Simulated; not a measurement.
**LuPO4 — Lu-175 NMR of the central transition**

Cell: a COD entry (listed for 873 K), its atoms then relaxed with PBE in this cell.

Space group I4_1/amd:1 (No. 141); a = 6.8132, c = 5.9814 Å.

```
site  Wyckoff  site symmetry       x       y       z
  Lu       4a           -4m2  0.0000  0.5000  0.2500
   P       4b           -4m2  0.0000  0.0000  0.5000
   O      16h            .m.  0.0000  0.1772  0.3372
```

One atom of each set is listed; the run and its k-mesh use a cell of 12 atoms with edges of 5.67, 5.67, 5.67 Å.

All values are calculated (DFT, PBE, plane waves and PAW (field gradients read without the response of the frozen cores, which leaves them typically 4 to 6 % off), scalar-relativistic, 420 eV cutoff, Γ-centred 5×5×5 k-points, Fermi–Dirac smearing 0.02 eV), not measured.

Lu-175 has I = 7/2 and Q = 3490 mb (Pyykkö 2018); at 28.2 T its Larmor frequency is ν₀ = 137.1 MHz (from the bare nuclear moment; shielding lowers the observed one by a per cent or two). Only the quadrupole interaction is simulated: positions count from each site's isotropic chemical shift, and shift anisotropy, dipolar and J coupling are left out.

Simulated pattern of one Lu site (static powder, Gaussian broadening 300 kHz):

```json
{"offset (kHz)": "-5860.1", "height": "0"}
{"offset (kHz)": "-5619.2", "height": "5"}
{"offset (kHz)": "-5378.3", "height": "67"}
{"offset (kHz)": "-5137.4", "height": "100"}
{"offset (kHz)": "-4896.5", "height": "65"}
{"offset (kHz)": "-4655.7", "height": "51"}
{"offset (kHz)": "-4414.8", "height": "43"}
{"offset (kHz)": "-4173.9", "height": "39"}
{"offset (kHz)": "-3933.0", "height": "36"}
{"offset (kHz)": "-3692.1", "height": "33"}
{"offset (kHz)": "-3451.3", "height": "31"}
{"offset (kHz)": "-3210.4", "height": "30"}
{"offset (kHz)": "-2969.5", "height": "29"}
{"offset (kHz)": "-2728.6", "height": "28"}
{"offset (kHz)": "-2487.7", "height": "27"}
{"offset (kHz)": "-2246.9", "height": "27"}
{"offset (kHz)": "-2006.0", "height": "26"}
{"offset (kHz)": "-1765.1", "height": "25"}
{"offset (kHz)": "-1524.2", "height": "25"}
{"offset (kHz)": "-1283.3", "height": "25"}
{"offset (kHz)": "-1042.5", "height": "25"}
{"offset (kHz)": "-801.6", "height": "25"}
{"offset (kHz)": "-560.7", "height": "25"}
{"offset (kHz)": "-319.8", "height": "25"}
{"offset (kHz)": "-78.9", "height": "24"}
{"offset (kHz)": "161.9", "height": "20"}
{"offset (kHz)": "402.8", "height": "20"}
{"offset (kHz)": "643.7", "height": "20"}
{"offset (kHz)": "884.6", "height": "21"}
{"offset (kHz)": "1125.5", "height": "22"}
{"offset (kHz)": "1366.3", "height": "24"}
{"offset (kHz)": "1607.2", "height": "25"}
{"offset (kHz)": "1848.1", "height": "28"}
{"offset (kHz)": "2089.0", "height": "31"}
{"offset (kHz)": "2329.9", "height": "36"}
{"offset (kHz)": "2570.7", "height": "46"}
{"offset (kHz)": "2811.6", "height": "71"}
{"offset (kHz)": "3052.5", "height": "48"}
{"offset (kHz)": "3293.4", "height": "4"}
{"offset (kHz)": "3534.3", "height": "0"}
```

Question: Which |C_Q| and η does the pattern imply?

Answer: The pattern spans 8307 kHz before broadening and its centre of gravity is at -1595 kHz, which fixes P_Q; the places of the horns and steps fix η. That gives P_Q = 293 MHz, |C_Q| = 293 MHz and η = 0.00. The sign of C_Q can't be read from the pattern.

An axis of threefold or higher order runs through Lu, so V_zz lies along it and η is zero.

With ν_Q/ν₀ up to 0.15, terms beyond second order are no longer negligible.

Without spin–orbit coupling the gradients at and beside Lu can be off by some per cent, at some sites by more.

Cost: the run behind this (12 atoms in its input) needed 41 s of wall time on one thread of Intel Xeon Platinum 8488C (Sapphire Rapids). The command was `dft run input.yaml --threads 1 --pin off --max-ram 3072MiB --backend cpu --events-out ev --progress --plain --runs-dir out`. The host was shared, and the program was a development build.
